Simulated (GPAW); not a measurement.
Write an ASE script for GPAW 26.7.0 that does the following.

* Task: single point
* Functional: PBE
* Potentials or basis: GPAW PAW data sets (gpaw-data 1.2.1)
* Cutoff: 800 eV
* Basis: pw
* k mesh: 10 × 10 × 10
* Occupations: gaussian, width 0.014 eV
* Spin: no spin polarisation
* Maxiter: 150

Crystal: SiC (Moissanite 3C).

```
CELL_PARAMETERS angstrom
0.00000 2.17900 2.17900
2.17900 0.00000 2.17900
2.17900 2.17900 0.00000
ATOMIC_POSITIONS crystal
Si 0.00000 0.00000 0.00000
C 0.75000 0.75000 0.75000
```

The input as run:

run.py

```python
from ase import Atoms
from ase.dft.bandgap import bandgap
from ase.io import write
from ase.units import GPa
from gpaw import GPAW, PW

atoms = Atoms(['Si', 'C'],
              cell=[[0.0, 2.179, 2.179],
                    [2.179, 0.0, 2.179],
                    [2.179, 2.179, 0.0]],
              scaled_positions=[[0.0, 0.0, 0.0],
                                [0.75, 0.75, 0.75]],
              pbc=True)

calc = GPAW(mode=PW(800),
            xc='PBE',
            kpts={'size': (10, 10, 10), 'gamma': True},
            occupations={'name': 'methfessel-paxton', 'order': 0, 'width': 0.014},
            nbands=11,
            convergence={'density': 1e-05, 'energy': 1e-05},
            maxiter=150,
            txt='gpaw.txt')
atoms.calc = calc
energy = atoms.get_potential_energy()
forces = atoms.get_forces()
stress = atoms.get_stress()
calc.write('gs.gpw')
write('result.traj', atoms)
print(f'Energy: {energy:.6f} eV')
print('Forces (eV/A):')
print(forces.round(4))
print('Stress (GPa):', (stress / GPa).round(3))
print('Fermi level:', round(calc.get_fermi_level(), 4), 'eV')
print(f'Gap: {bandgap(calc)[0]:.4f} eV, direct: {bandgap(calc, direct=True)[0]:.4f} eV')
```

Potentials or basis: GPAW PAW data sets (gpaw-data 1.2.1), pw.

Run with:

```console
$ OMP_NUM_THREADS=1 python run.py
```

It gave:

```
Pressure               : 4.5 GPa
Band gap on the k mesh : 1.35 eV, indirect (least direct gap 4.54 eV)
```

It took 14 s on 1 thread of Arm Neoverse V1 (shared host), peak memory 0.14 GiB.
